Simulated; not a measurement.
## VClO: settings compared

Launch command:

```bash
dft run input.yaml --threads 1 --pin off --max-ram 2560MiB --backend cpu --events-out ev --progress --plain --runs-dir out
```

input.yaml:

```yaml
crystal:
  lattice:
    - [3.77867, 0.0, 0.0]
    - [0.0, 3.298839, 0.0]
    - [0.0, 0.0, 7.907217]
  atoms:
    - { symbol: V, position: [0.0, 0.5, 0.1148] }
    - { symbol: V, position: [0.5, 0.0, 0.8852] }
    - { symbol: Cl, position: [0.0, 0.0, 0.3279] }
    - { symbol: Cl, position: [0.5, 0.5, 0.6721] }
    - { symbol: O, position: [0.0, 0.0, 0.9542] }
    - { symbol: O, position: [0.5, 0.5, 0.0458] }
  symmetry: { tolerance: 0.0003 }
kpoints:
  mp_grid: { grid: [5, 6, 3], shift: [0, 0, 0] }
magnetization:
  spin_polarized: false
scf:
  occupations: { method: cold, width: 0.0253 }
hamiltonian:
  pseudopotentials: { kind: paw }
  xc: pbe
basis:
  ecutwfc: 420
output:
  forces: true
  stress: true
  eigenvalues: true
  write_density: true
  write_potential: true
  elf: true
  volumetric_format: npy
relax:
  max_steps: 40
  cell: {}
```

Origin of the cell: a database entry, scaled a little.

Output of this run (shortened):

```
Pseudopotentials: kind: paw
Pseudopotential: V, paw, valence charge 13, recommended cutoff 420 eV (normal), V.paw
Pseudopotential: Cl, paw, valence charge 7, recommended cutoff 420 eV (normal), Cl.paw
Pseudopotential: O, paw, valence charge 6, recommended cutoff 420 eV (normal), O.paw
Functional definition: PBE
  exchange = pbe_x(kappa = kappa, mu = beta*pi^2/3)
  correlation = pbe_c(beta = beta)
Crystal: 6 atoms, lattice volume = 98.565 Å³
Basis set: ecut = 420 eV, 1957 PW (Γ), exchange–correlation on 54×48×108 points (8 copies of the dense FFT grid, shifted against one another)
Bands: 32, of which v1, the nominal top of the filled ones, is band 26 counted from 1 (25 counted from 0)
Symmetry: 8 space group operations
Space group: Pmmn (ITA 59), of the structure as read, at distance tolerance 1.4e-3 Å
[… 7 lines left out …]
Initial density: superposition of atomic densities (neutral atoms: chi_scale 0, normalization atom), corrected by the library's trained network
Functional: x = pbe(κ = 0.804, μ = 0.219515), c = pbe(β = 0.066725)
SCF iter   1: F=—  HF=-9123.223549 eV  Δρ=4.83e-3  dr2=1.89e-2
SCF iter   2: F=—  HF=-9123.224735 eV  S|Δr|=    0.00e0  Δρ=2.67e-3  dr2=3.73e-3  defer=30
SCF iter   3: F=—  HF=-9123.224133 eV  S|Δr|=    0.00e0  Δρ=1.60e-3  dr2=1.17e-3  defer=30
SCF iter   4: F=—  HF=-9123.223880 eV  S|Δr|=    0.00e0  Δρ=6.67e-4  dr2=2.61e-4  defer=30
SCF iter   5: F=—  HF=-9123.223823 eV  S|Δr|=    0.00e0  Δρ=1.80e-4  dr2=2.30e-5  defer=30
SCF iter   6: F=—  HF=-9123.223843 eV  S|Δr|=    0.00e0  Δρ=3.05e-5  dr2=9.52e-7  defer=30
SCF iter   7: F=—  HF=-9123.223843 eV  S|Δr|=    0.00e0  Δρ=1.06e-5  dr2=1.18e-7  defer=30
SCF iter   8: F=-9123.223843 eV  HF=-9123.223843 eV  S|Δr|=    0.00e0  Δρ=3.74e-6  dr2=1.38e-8
relax step   1: F+E_penalty+E_count = -9123.223843 eV  Δ(F+E_penalty+E_count) = +0.000e0 eV  max|allowed force component| = 7.840e-1 eV/Å  Δτ_max = 0.0000 Å  P = -1.883 GPa  Ω = 98.565 Å³  (8 […]
relax step   2: F+E_penalty+E_count = -9123.454864 eV  Δ(F+E_penalty+E_count) = -2.310e-1 eV  max|allowed force component| = 8.863e-1 eV/Å  Δτ_max = 0.0665 Å  P = -1.076 GPa  Ω = 99.246 Å³  e […]
relax step   3: F+E_penalty+E_count = -9123.806541 eV  Δ(F+E_penalty+E_count) = -3.517e-1 eV  max|allowed force component| = 1.003e0 eV/Å  Δτ_max = 0.1426 Å  P = -0.984 GPa  Ω = 98.829 Å³  en […]
relax step   4: F+E_penalty+E_count = -9123.700302 eV  Δ(F+E_penalty+E_count) = +1.062e-1 eV  max|allowed force component| = 1.452e0 eV/Å  Δτ_max = 0.1944 Å  P = -1.516 GPa  Ω = 100.543 Å³  e […]
relax step   5: F+E_penalty+E_count = -9124.039962 eV  Δ(F+E_penalty+E_count) = -2.334e-1 eV  max|allowed force component| = 6.435e-1 eV/Å  Δτ_max = 0.0879 Å  P = -0.273 GPa  Ω = 99.192 Å³  e […]
[… 10 lines left out …]
relax step  16: F+E_penalty+E_count = -9124.100178 eV  Δ(F+E_penalty+E_count) = -2.608e-3 eV  max|allowed force component| = 1.435e-3 eV/Å  Δτ_max = 0.0000 Å  P = +0.025 GPa  Ω = 100.879 Å³  stress off target by 6.63e-2 GPa […]
relax step  17: F+E_penalty+E_count = -9124.097818 eV  Δ(F+E_penalty+E_count) = +2.360e-3 eV  max|allowed force component| = 1.210e-1 eV/Å  Δτ_max = 0.0050 Å  P = -0.270 GPa  Ω = 101.454 Å³ […]
relax step  18: F+E_penalty+E_count = -9124.099687 eV  Δ(F+E_penalty+E_count) = +4.902e-4 eV  max|allowed force component| = 8.902e-4 eV/Å  Δτ_max = 0.0079 Å  P = +0.012 GPa  Ω = 101.233 Å³ […]
relax step  19: F+E_penalty+E_count = -9124.098898 eV  Δ(F+E_penalty+E_count) = +7.890e-4 eV  max|allowed force component| = 5.421e-4 eV/Å  Δτ_max = 0.0109 Å  P = +0.003 GPa  Ω = 101.718 Å³ […]
relax step  20: F+E_penalty+E_count = -9124.100275 eV  Δ(F+E_penalty+E_count) = -1.377e-3 eV  max|allowed force component| = 5.414e-4 eV/Å  Δτ_max = 0.0000 Å  P = +0.007 GPa  Ω = 101.718 Å³  stress off target by 3.02e-2 GPa […]
SCF 20 converged in 6 iterations: F = -9124.100275 eV  dr2 = 1.10e-11
basis re-selected at this cell: Δ(F+E_penalty+E_count) = -1.377e-3 eV, ΔP = +0.004 GPa vs the last step (what re-selecting the basis moved, of the pressure what is left beyond the Pulay corre […]
SCF converged after 6 iterations
Stability not checked: this state was not tested for a lower state beside it, because cold or Methfessel-Paxton smearing, or corrected tetrahedra, fill the levels in a way that the test cannot read (fill_not_monotonic; […]
Free energy (F): -9124.100275 eV
Harris-Foulkes:  -9124.100275 eV  (|F-HF|=3.64e-12)
Internal energy: -9124.100555 eV  (E = F + TS)
E sigma→0 (E₀):  -9124.100368 eV
Entropy (-TS):   0.000280 eV (0.047 meV/atom)
Fermi energy:    7.027690 eV
--- Per-component energies (eV) ---
  E_band       = -636.638985
  E_kinetic    = 1344.388305
  E_local      = -8421.459017  (includes V_loc(G=0)·N_el)
  E_nonlocal   = 59.443278
  E_hartree    = 3800.033544
  E_xc         = -622.084326
  E_vxc        = -762.400415  (∫ρ·V_xc dr)
  E_paw        = -3857.914029  (= ΣΔE_a)
  E_vpaw       = -456.683544  (= ΣTr[D̂ρ^β])
  E_aug_tail   = 0.005564  (compensation charges beyond the density's cutoff)
  E_ewald      = -1426.513876
  E_smearing   = 0.000280  (= −TS)
  Σ components = -9124.100275   (vs F -9124.100275, Δ=0.00e0)
--- Forces (eV/Å), atoms counted from 1 ---
  atom   1  V      0.000000     0.000000    -0.000268
  atom   2  V     -0.000000    -0.000000     0.000268
  atom   3  Cl     0.000000     0.000000     0.000541
  atom   4  Cl     0.000000    -0.000000    -0.000541
  atom   5  O     -0.000000     0.000000    -0.000146
  atom   6  O      0.000000    -0.000000     0.000146
  max |Σ_I F_I| component: 1.36e-19 eV/Å
--- Stress (GPa, compression-positive) ---
       -0.005254       0.000000      -0.000000
        0.000000      -0.003971       0.000000
       -0.000000       0.000000       0.030239
  P = ⅓ Tr σ = 0.0070 GPa (0.070 kbar)
--- Relaxed structure (16 steps of the walk, 14 accepted, 4 SCFs on fresh bases) ---
  F+E_penalty+E_count = -9124.100275 eV   max|allowed force component| = 5.414e-4 eV/Å   (the final SCF, on the basis selected at the relaxed cell)
  cell:  # Å, volume = 101.7176 Å³
    - [3.857885, 0.0, 0.0]
    - [0.0, 3.067028, 3.098e-18]
    - [0.0, 7.426e-18, 8.596644]
  atoms:
    - { symbol: V, position: [0.0, 0.500000, 0.082508] }
    - { symbol: V, position: [0.500000, 4.296e-18, 0.917492] }
    - { symbol: Cl, position: [0.0, -5.264e-18, 0.288336] }
    - { symbol: Cl, position: [0.500000, 0.500000, 0.711664] }
    - { symbol: O, position: [0.0, -4.952e-18, 0.916976] }
    - { symbol: O, position: [0.500000, 0.500000, 0.083024] }
```

The same input was run again with these changes:

1. `basis.xc_grid` default → 2
2. `relax.f_tol` default → 0.02; `relax.max_displacement` default → 0.3; `basis.xc_grid` default → 4
3. `crystal.symmetry` { tolerance: 0.0003 } → { detect: false }
4. `scf.occupations` { method: cold, width: 0.0253 } → default; `scf.max_iter` default → 50

```tsv
run	end	SCF iterations	volume (Å³/atom)	max force component (eV/Å)	moment (μB)	ΔE(σ→0) (meV/atom)
base	converged	138	16.95	0.001	–	0
1	converged	138	16.95	0.001	–	0.00
2	converged	130	16.95	0.000	–	-0.01
3	converged	157	16.95	0.001	–	0.00
4	input refused	0	–	–	–	–
```

Energies are compared only where functional, datasets, charge and starting cell are the same.

Caveats of the base run: no spin polarisation, so a magnetic state may lie lower; the k mesh is coarse if the cell is a metal; the relaxation held the start's symmetry, so the end may be a saddle point.

Run 3: the displaced walk ended near the symmetry of the start; the program displaced the start to leave a saddle point.

The base run took 61 s of wall time on 1 CPU thread(s) of a shared host, from the program's own first density.
